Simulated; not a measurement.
Crystal: SmBi.

```
CELL_PARAMETERS angstrom
0.00000 3.18100 3.18100
3.18100 0.00000 3.18100
3.18100 3.18100 0.00000
ATOMIC_POSITIONS crystal
Bi 0.50000 0.50000 0.50000
Sm 0.00000 0.00000 0.00000
```

A run of the program on this cell left the log below. Logs are shortened: lines on timing, memory, paths and dates and some standing lists are left out, and cuts for length are marked.

```text
Warning: output.stress: scf.convergence.dr2_threshold = 1e-7 eV (the SCF's general default) is looser than the 2e-10 eV advised for a printed stress (1e-10 eV for each atom of the cell: 2). What an SCF threshold leaves in a stress goes as its square root, and in the free energy as the threshold itself, and one threshold admits the most on a small cell: of the crystals measured, under no hybrid functional and no lock of the moments, on runs that ended without the residual-converged pass, on stresses that held no estimate of that error, the worst erred by over 100 MPa in a component at 1e-7 eV an atom and by under 5 at 1e-10. Set scf.convergence.dr2_threshold to 2e-10 eV or tighter. The threshold is an SCF's pass mark: one that does not reach it within its budget of iterations ends unconverged, or closes short of it on a stop that the run arms, and scf.convergence.dr2_threshold's page says what that costs each kind of run
Warning: output.stress: scf.exx.energy_threshold = 1e-6 eV is looser than the 2e-8 eV advised for a stress under a hybrid functional (1e-8 eV for each atom of the cell: 2). Every SCF of the exchange loop can meet its threshold on dr2 while the loop round them stops early: no threshold on dr2 bounds what that leaves in the stress. Set scf.exx.energy_threshold to 2e-8 eV or tighter. The threshold is the loop's pass mark: a loop that does not reach it within its budget of cycles ends unconverged, and scf.exx.energy_threshold's page has the law
Warning: RAYON_NUM_THREADS=2 ignored (pool sized by the plan → 2); use --threads N
band count auto-derived: 23 (N_el = 31.0; filled up to band 16; 22 by the electrons, moments and atoms)
Engine: dft, x86_64-unknown-linux-gnu
Pseudopotentials: kind: paw
Pseudopotential: Bi, paw, valence charge 15, recommended cutoff 420 eV (normal), Bi.paw
Pseudopotential: Sm, paw, valence charge 16, recommended cutoff 420 eV (normal), Sm.paw
Functional definition: unnamed
  parameter a_1 = 0.25
  exchange = (1 - a_1)*pbe_x(mu = 0.12345679012345678) + a_1*exact_x
  correlation = pbe_c(beta = 0.046)
Crystal: 2 atoms, lattice volume = 64.376 Å³
Basis set: ecut = 420 eV, 1243 PW (Γ), exchange–correlation on 64×64×64 points (8 copies of the dense FFT grid, shifted against one another)
Bands: 23, of which v1, the nominal top of the filled ones, is band 16 counted from 1 (15 counted from 0)
Symmetry: 48 space group operations
Space group: Fm-3m (ITA 225), of the structure as read, at distance tolerance 4.0e-5 Å
Magnetic group: BNS 225.116 (UNI 1618), of the structure as read, at distance tolerance 4.0e-5 Å
k-points: 8 of 64
Non-local potential: Bi, projectors of the file, l = 0: 2, l = 1: 2, l = 2: 2, l = 3: 2
Non-local potential: Sm, projectors of the file, l = 0: 3, l = 1: 2, l = 2: 2, l = 3: 3
PAW form: soft (Blöchl's): semilocal exchange-correlation on the pseudo side does not see the compensation charge
PAW frozen core: Bi, regenerated for the run's functional, and the local potential with it (the file was generated under x = pbe(κ = 0.804, μ = 0.2195149727645171), c = pbe(β = 0.06672455060314922))
[... 281 lines left out ...]
  E_band       = -158.894976
  E_kinetic    = 640.332583
  E_local      = -3024.389829  (includes V_loc(G=0)·N_el)
  E_nonlocal   = 959.868393
  E_hartree    = 1084.880006
  E_xc         = -251.989206
  E_vxc        = -260.604199  (∫ρ·V_xc dr)
  E_exx        = -91.421520  (= α·E_x^exact, valence–valence)
  E_paw        = -16689.268566  (= ΣΔE_a)
  E_vpaw       = -461.019769  (= ΣTr[D̂ρ^β])
  E_aug_tail   = -0.000470  (compensation charges beyond the density's cutoff)
  E_ewald      = -3087.696880
  E_core_change = 0.754627  (= ΣΔE_core)
  E_smearing   = -0.003149  (= −TS)
  E_closure    = -0.000002  (closes the sum)
  Σ components = -20458.934012   (vs F -20458.934012, Δ=-3.64e-12)
--- Forces (eV/Å), atoms counted from 1 ---
  atom   1  Bi     0.00000000     0.00000000     0.00000000
  atom   2  Sm     0.00000000    -0.00000000    -0.00000000
  max |Σ_I F_I| component: 6.00e-29 eV/Å
--- Stress (GPa, compression-positive) ---
        2.443498      -0.000000       0.000000
       -0.000000       2.443498      -0.000000
        0.000000       0.000000       2.443498
  P = ⅓ Tr σ = 2.4435 GPa (24.435 kbar)
--- Band table (eV; the first three rows and the last of 16) ---
  k-point 0 ↑: bands = ["-32.2721", "-13.1884", "-13.1884", "-13.1336", "-13.1336", "-13.1336", "-10.5254", "-10.5254", "-10.5254", "-1.4308", "7.4569", "7.4569", "7.4569", "7.8026", "9.8202", "9.8202", "9.8202", "13.3466", "13.3466", "13.3466", "13.4330", "13.4330", "13.4330"]
  k-point 1 ↑: bands = ["-32.2680", "-13.2174", "-13.2174", "-13.1357", "-13.1287", "-13.1287", "-10.6416", "-10.4841", "-10.4841", "-0.8211", "7.4286", "7.4286", "7.4575", "7.8160", "8.1145", "9.4370", "9.4370", "11.1687", "11.5317", "11.5317", "14.0020", "14.3065", "14.3065"]
  k-point 2 ↑: bands = ["-32.2638", "-13.2466", "-13.2466", "-13.1386", "-13.1232", "-13.1232", "-10.7508", "-10.4431", "-10.4431", "-0.0850", "6.3492", "7.4032", "7.4032", "7.4579", "7.8549", "8.9072", "8.9072", "10.3258", "11.0799", "11.0799", "15.4226", "15.5137", "15.5137"]
  k-point 7 ↓: bands = ["-29.6052", "-13.2191", "-13.1926", "-13.1471", "-13.1471", "-13.1329", "-8.6637", "-8.6637", "-8.5832", "-0.3676", "8.5769", "8.6535", "8.6535", "15.0290", "15.0290", "16.1207", "17.1363", "17.3958", "17.5377", "17.5377", "17.9334", "18.2079", "18.2137"]
```

**Question.** What input gives this log?

**Answer.** Single point with PBEsol0, collinear spin, ferromagnetic start. The files as run (others can give the same):

input.yaml
```yaml
crystal:
  lattice:
    - [0.0, 3.181, 3.181]
    - [3.181, 0.0, 3.181]
    - [3.181, 3.181, 0.0]
  atoms:
    - { symbol: Bi, position: [0.5, 0.5, 0.5] }
    - { symbol: Sm, position: [0.0, 0.0, 0.0], spin: 5.0 }
hamiltonian:
  xc: { exchange: pbesol, correlation: pbesol, exx: { coeff: 0.25 } }
  pseudopotentials: { kind: paw }
magnetization:
  spin_polarized: true
kpoints:
  mp_grid: { grid: [4, 4, 4] }
scf:
  occupations: { method: fermi_dirac, width: 0.05 }
output:
  forces: true
  stress: true
  eigenvalues: true
```

Potentials or basis: built-in PAW.
Launch:
```console
$ dft run input.yaml --threads 2 --pin off --max-ram 5632MiB --backend cpu --events-out ev --progress --plain --runs-dir out
```

Caveat: the k mesh is coarse (spacing up to 0.43 Å⁻¹), so the values aren't converged, least of all with exact exchange; the magnetic or orbital state may not be the lowest; spin-orbit coupling is left out, which moves the levels of the heavy elements; the PAW data sets come from PBE, with cores solved anew for the run's functional, which leaves a small shift of forces and pressure; the thresholds are loose for stress.

A run of the PBEsol0 single point behind this (2 atoms in its input) needed 2.1 min of wall time on 2 threads of Intel Xeon Platinum 8375C (Ice Lake), with a peak memory of 1 GiB. The host was shared, and the program was a development build.
